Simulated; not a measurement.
**SCF questions for CuO**

System: CuO, a measured crystal structure (space group Cc); the cell holds 4 atoms. Sizeable forces remain on the atoms, so the positions aren't those of the computed minimum. Source: COD entry 9016326; it may be a high-temperature, high-pressure or metastable form.

```
CELL_PARAMETERS angstrom
2.34635 -1.71415 0.00000
2.34635 1.71415 0.00000
-0.85192 0.00000 5.06587
ATOMIC_POSITIONS crystal
Cu 0.00330 0.49670 0.00000
Cu 0.49670 0.00330 0.50000
O 0.57190 0.40730 0.26020
O 0.40730 0.57190 0.76020
```

Numbers behind element symbols give the atom's place in this list.

The calculation used DFT, PBE, PAW, plane waves, scalar-relativistic (development build ahead of 0.2.0).

| Item | Value |
| --- | --- |
| Plane-wave cutoff | 420 eV |
| k-point mesh | 8×8×4 (Γ-centred) |
| Occupations | Fermi–Dirac smearing, 0.03 eV |
| Spin | off |

The starting density is a sum of atomic densities corrected by a trained network, so it is already close to self-consistency.

A semilocal functional without U tends to delocalise d and f electrons, and can give a metal where the real compound is an insulator.

Default run: converged in 7 iterations, with no gap on the k-mesh. The search for lower states is off, and runs that name a mixer don't switch to direct minimisation.

(1) Outcome with fixed occupations (limit 80 iterations)?

(2) What happens with iteration limit 12?

(3) Outcome with linear mixing, β 0.5, no preconditioner (limit 80 iterations)?

(4) Change to 2 bands beyond the filled ones (limit 80 iterations). Does it converge, and to what?

Results:

(1) Converged in 8 iterations: free energy shifted by +12.9 meV/atom, zero-width estimate shifted by +12.1 meV/atom, but the bands overlap, so whole fillings don't suit this cell, forces change by up to 0.064 eV/Å.

(2) Converged in 7 iterations: the same free energy.

(3) Not converged after 80 iterations. The run falls into a cycle of 2 steps and the residual stays around 5e+02 eV: the energy estimate swings by 130 eV, as each step overshoots and the next one undoes it.

(4) Converged in 7 iterations: the same free energy.

Run times: 5 timed runs behind this (inputs of 4 atoms; 1 unconverged or failed) lasted 2.9 to 96 s of wall time each (median 3 s), on 2 threads of Arm Neoverse V2. Launch command: `dft run input.yaml --threads 2 --pin off --max-ram 5120MiB --backend cpu --events-out ev --progress --plain --runs-dir out`. The hosts were shared, so the times are rough.
